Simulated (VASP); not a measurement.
# Effective masses in VASP: time against k mesh

VASP 6.6.1. In each row only this setting changes. Both runs of a row used the same kind of processor and as many cores (2) on a shared host; rows can differ in both.

| Material | Functional | Atoms | k mesh, loosest | Irreducible k points | Time (s) | k mesh, tightest | Irreducible k points | Time (s) | Ratio |
|---|---|---|---|---|---|---|---|---|---|
| MgO (Fm-3m) | PBE | 2 | 4 × 4 × 4 | 8 | 19 | 11 × 11 × 11 | 56 | 20 | 1.1 |
| AlP (F-43m) | PBE | 2 | 3 × 3 × 3 | 4 | 16 | 12 × 12 × 12 | 72 | 29 | 1.9 |
| C (Fd-3m) | TB-mBJ | 2 | 5 × 5 × 5 | 10 | 17 | 13 × 13 × 13 | 84 | ? | ? |
| AlAs (F-43m) | PBE | 2 | 3 × 3 × 3 | 4 | 27 | 12 × 12 × 12 | 72 | 37 | 1.4 |
| GaN (F-43m) | PBEsol | 2 | 4 × 4 × 4 | 8 | 36 | 11 × 11 × 11 | 56 | 49 | 1.4 |
| BAs (F-43m) | TB-mBJ | 2 | 3 × 3 × 3 | 4 | 55 | 14 × 14 × 14 | 104 | 94 | 1.7 |

About how long would the open run take?

It took 32 s, 1.8 times the time of the loosest run.

The tightest run takes 1.1 to 1.9 times as long as the loosest, 1.5 times in the median. These times include fixed costs, such as the start and steps that the setting doesn't touch.
